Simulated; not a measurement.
**K₃ScSi₂O₇: do the settings matter for the field gradients?**

Cell: a computed structure from the Materials Project (it need not be an observed phase), taken as it stands.

Space group P6_3/mmc (No. 194); a = 5.6808, c = 13.8442 Å, γ = 120.00°.

| site | Wyckoff | site symmetry | x | y | z |
| --- | --- | --- | --- | --- | --- |
| K1 | 4f | 3m. | 0.6667 | 0.3333 | 0.9072 |
| K2 | 2b | -6m2 | 0.0000 | 0.0000 | 0.7500 |
| Sc | 2a | -3m. | 0.0000 | 0.0000 | 0.0000 |
| Si | 4f | 3m. | 0.6667 | 0.3333 | 0.1290 |
| O13 | 12k | .m. | 0.1751 | 0.8249 | 0.9076 |
| O25 | 2d | -6m2 | 0.3333 | 0.6667 | 0.7500 |

One atom of each set is listed.

Reference run. Computed with an electronic-structure code: DFT, PBE, plane waves and PAW, scalar-relativistic, 420 eV cutoff, Γ-centred 5×5×2 k-points, Fermi–Dirac smearing 0.02 eV.

Problem. The input is changed as follows: `basis.ecutwfc`: not typed → 350 eV. What happens to V_zz (10²¹ V/m²) and η?

Solution. 

```
site  V_zz reference  η reference  V_zz changed  η changed
  K1            4.38         0.00          4.36       0.00
  K2           -4.26         0.00         -4.24       0.00
  Sc          -0.050         0.00        -0.048       0.00
  Si            2.57         0.00          2.57       0.00
 O13            5.59         0.07          5.52       0.07
 O25            9.49         0.00          9.35       0.00
```

The largest change of V_zz is on O25, from 9.49 to 9.35. In per cent, |V_zz| changes by 0 on K, 0 on Si, -1 on O (all sites that start above 0.5). SCF iterations: 8 and 9. New warnings: cutoff below recommended. In the changed run the cutoff of 350 eV lies below the one recommended for these PAW files, yet the gradients stay close to the reference.

Cost: of two timed runs behind this (inputs of 26 atoms), the shorter needed 24 s of wall time and the longer 29 s, on one thread of Intel Xeon Platinum 8488C (Sapphire Rapids). Launch command: `dft run input.yaml --threads 1 --pin off --max-ram 2560MiB --backend cpu --events-out ev --progress --plain --runs-dir out`. The hosts were shared, so the times are rough. The program was a development build.
